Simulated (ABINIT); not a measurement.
Crystal: NbW.

```
W Nb
1.0
     1.61743   -2.27363    0.00000
     1.61743    2.27363    0.00000
     0.00000    0.00000    4.59849
W Nb
1 1
Direct
  0.50000 0.50000 0.50000
  0.00000 0.00000 0.00000
```

The cell comes from a database or a generator and needn't be the stable form of this composition.

```yaml
Program: ABINIT 10.8.3 (patched build)
Task: relaxation of cell and atoms
Functional: LDA
Potentials_or_basis: JTH PAW LDA v2.0
Cutoff: 435 eV
k_mesh: 10 × 10 × 6
Occupations: fermi-dirac, width 0.05 eV
Spin: no spin polarisation
```

At the start: pressure -11.4 GPa; volume 16.91 Å³/atom.

**Question.** How do energy, volume and symmetry change on relaxing?

**Answer.** Over 10 steps the energy falls by 29.4 meV/atom and the volume is 16.12 Å³/atom (-4.7 %); space group Cmmm (No. 65, to 0.05 Å).

The path:
```tsv
step	energy change (eV)	largest force (eV/Å)	pressure (GPa)	volume (Å³)
1	0.0000	0.0000	-11.38	33.82
2	-0.0543	0.0000	-3.30	32.66
3	-0.0587	0.0000	0.22	32.21
4	-0.0587	0.0000	0.01	32.24
5	-0.0588	0.0000	-0.10	32.25
6	-0.0588	0.0000	-0.08	32.25
7	-0.0588	0.0000	-0.02	32.24
8	-0.0588	0.0000	0.01	32.23
9	-0.0588	0.0000	0.01	32.23
10	-0.0588	0.0000	0.01	32.23
```

Final structure:
```
W Nb
1.0
     1.59033   -2.24361    0.00000
     1.59033    2.24361    0.00000
     0.00000    0.00000    4.51700
W Nb
1 1
Cartesian
  1.5903 0.0000 2.2585
  0.0000 0.0000 0.0000
```

Cost: the LDA cell relaxation behind this (2 atoms in its input) needed 6 min (wall time) on one thread of Arm Neoverse V2. The command was `abinit run.abi > log 2>&1`. The host was shared with other jobs, which can slow a run.
